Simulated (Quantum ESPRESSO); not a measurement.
Crystal: LiHg.

```xyz
2
Lattice="3.2870 0.0000 0.0000 0.0000 3.2870 0.0000 0.0000 0.0000 3.2870" Properties=species:S:1:pos:R:3 pbc="T T T"
Hg    1.6435    1.6435    1.6435
Li    0.0000    0.0000    0.0000
```

| Item | Value |
| --- | --- |
| Program | Quantum ESPRESSO 7.5 |
| Task | phonons |
| Functional | PBEsol |
| Potentials or basis | GBRV 1.5 PBEsol |
| Cutoff | 612 eV |
| Density cutoff | 4898 eV |
| k mesh | 8 × 8 × 8 |
| Occupations | cold, width 0.272 eV |
| Spin | no spin polarisation |
| Mixing beta | 0.5 |
| Most SCF iterations | 120 |
| SCF threshold | 4e-10 Ry |

The cell and the atoms were relaxed first, to 17.42 Å³/atom (a = 3.266 Å, b = 3.266 Å, c = 3.266 Å, α = 90.00°, β = 90.00°, γ = 90.00°), and the response was taken there.

Question: Which optical modes does the crystal have at the zone centre, and which show in infrared and Raman spectra?

Answer: The optical modes are T1u. Infrared active: T1u. None is Raman active.

Optical modes at Γ, degenerate ones joined:
| cm⁻¹ | components | symmetry | active in |
| --- | --- | --- | --- |
| 272 | 3 | T1u | IR |

Caveat: the mesh is thin for the phonons of a metal.

The PBEsol phonon run behind this took 2.9 min (wall time) on one thread of Arm Neoverse V1. The host was shared with other jobs, which can slow a run.
